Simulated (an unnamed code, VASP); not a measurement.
Cr: VASP beside the unnamed code

The input INCAR:

```
SYSTEM = Cr
ALGO = Fast
EDIFF = 1E-7
ENCUT = 520
GGA = PE
ISIF = 2
ISMEAR = 0
LASPH = .TRUE.
LCHARG = .TRUE.
LELF = .TRUE.
LREAL = .FALSE.
LVHAR = .TRUE.
LWAVE = .FALSE.
NBANDS = 12
NELM = 80
PREC = Accurate
SIGMA = 0.15
```

KPOINTS

```
k-points
0
G
  24 24 24
  0 0 0
```

File POSCAR:

```
Cr
1.0
   -1.4419500000      1.4419500000      1.3842720000
    1.4419500000     -1.4419500000      1.3842720000
    1.4419500000      1.4419500000     -1.3842720000
Cr
1
Direct
    0.0000000000      0.0000000000      0.0000000000
```

Input for the unnamed code:

```yaml
crystal:
  lattice:
    - [-1.44195, 1.44195, 1.384272]
    - [1.44195, -1.44195, 1.384272]
    - [1.44195, 1.44195, -1.384272]
  atoms:
    - { symbol: Cr, position: [0.0, 0.0, 0.0] }
basis:
  ecutwfc: 420
kpoints:
  mp_grid: { grid: [24, 24, 24] }
hamiltonian:
  xc: pbe
scf:
  occupations: { method: gaussian, width: 0.15 }
output:
  forces: true
  stress: true
  eigenvalues: true
```

Change from the starting cell: strain +0.000 along x and y, -0.040 along z, atoms carried along.

Alike in both runs: task single point; functional PBE; k mesh 24 × 24 × 24; occupations gaussian, width 0.15 eV; no spin polarisation.

|  | VASP | unnamed code |
| --- | --- | --- |
| version | VASP 6.6.1 | unnamed code |
| potentials or method | VASP PAW PBE potentials, release 64 (Cr_pv) | scalar-relativistic, plane waves, PAW |
| plane-wave cutoff (eV) | 520 | 420 |
| valence electrons in the cell | 12 | 14 |

```tsv
	VASP	unnamed code	unnamed code less VASP
gap on the k mesh at the Fermi level (eV)	none	none	-
pressure (GPa)	0.7	1.2	+0.51
largest component of the traceless stress (GPa)	9.85	9.93	+0.083
```

A gap of «none» marks a metal or a gap that the smearing closes. The functional is the same, so the differences come from potentials, cutoffs and numerics. The two sets of potentials don't hold the same shells in valence.

Caveats: the run has no spin polarisation. Spin polarisation is off, so any magnetic state and its effect on volume and gap are missing.

How long it took:

- unnamed code: 5.9 s of wall time on 1 thread of an Arm Neoverse V2, started by `dft run input.yaml --threads 1 --pin off --max-ram 2560MiB --backend cpu --events-out ev --progress --plain --runs-dir out`.

Each time is that of a single run on a host shared with other jobs, which can slow it. A time includes anything else that the run computed. The unnamed code was a development build.
